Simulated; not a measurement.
Write the native input for the program that does the following.

```
Task                : band structure
Functional          : LDA
Potentials or basis : all-electron LAPW, scalar-relativistic
Cutoff              : 228 eV (chosen from the basis error)
Basis error allowed : 0.001 eV/atom
k mesh              : 8 × 8 × 8
Occupations         : fermi-dirac, width 0.05 eV
Spin                : no spin polarisation
```

SnAs:

```xyz
2
Lattice="0.0000 2.8405 2.8405 2.8405 0.0000 2.8405 2.8405 2.8405 0.0000" Properties=species:S:1:pos:R:3 pbc="T T T"
Sn    0.0000    0.0000    0.0000
As    2.8405    2.8405    2.8405
```

The input as run:

input.yaml

```yaml
crystal:
  lattice:
    - [0.0, 2.8405, 2.8405]
    - [2.8405, 0.0, 2.8405]
    - [2.8405, 2.8405, 0.0]
  atoms:
    - { symbol: Sn, position: [0.0, 0.0, 0.0] }
    - { symbol: As, position: [0.5, 0.5, 0.5] }
kpoints:
  mp_grid: { grid: [8, 8, 8] }
  band_path:
    path:
      - [0.0, 0.0, 0.0]
      - [0.5, 0.0, 0.5]
      - [0.5, 0.25, 0.75]
      - [0.375, 0.375, 0.75]
      - [0.0, 0.0, 0.0]
      - [0.5, 0.5, 0.5]
      - [0.625, 0.25, 0.625]
      - [0.5, 0.25, 0.75]
    npoints: 12
scf:
  occupations: { method: fermi_dirac, width: 0.05 }
hamiltonian:
  xc: lda
  pseudopotentials: { kind: all_electron, lapw: { basis_error: 0.001 } }
output:
  forces: true
  stress: true
  eigenvalues: true
```

Potentials or basis: all-electron LAPW, scalar-relativistic.

Command:

```sh
$ dft run input.yaml --threads 1 --pin off --max-ram 3072MiB --backend cpu --events-out ev --progress --plain --runs-dir out
```

Results of the run:

```yaml
Pressure: -0.3 GPa
Band_gap_along_the_path: none (metal or under the smearing width)
```

Caveat: spin-orbit coupling is left out, which moves the levels of the heavy elements.

Run time: 5.6 s on 1 thread of AMD EPYC 9R45 96-Core Processor (Zen 5), on a shared host, peak memory 0.34 GiB.
